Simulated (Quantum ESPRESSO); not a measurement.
TlBr:

```
Tl Br
1.0
     3.98000    0.00000    0.00000
     0.00000    3.98000    0.00000
     0.00000    0.00000    3.98000
Tl Br
1 1
Direct
  0.00000 0.00000 0.00000
  0.50000 0.50000 0.50000
```

Base run:

* Program: Quantum ESPRESSO 7.5
* Functional: PBEsol
* Potentials or basis: PseudoDojo 0.4.1 SR PBEsol standard
* Cutoff: 844 eV
* Density cutoff: 3374 eV
* k mesh: 6 × 6 × 6, shifted
* Occupations: fermi-dirac, width 0.05 eV
* Spin: no spin polarisation

Its results: pressure -1.2 GPa; electronic dielectric tensor (diagonal) 6.20.

Question: The run is repeated on the same cell with these changes: functional from PBEsol to LDA; potentials or basis from PseudoDojo 0.4.1 SR PBEsol standard to PseudoDojo 0.4.1 SR LDA standard. What comes out?

Answer: Pressure -2.8 GPa; electronic dielectric tensor (diagonal) 6.29.

Cost: of two timed runs behind this (inputs of 2 atoms), the shorter needed 2.6 min of wall time and the longer 2.7 min, on one thread of Intel Xeon at 2.5 GHz (Skylake/Cascade Lake). The hosts were shared, so the times are rough.
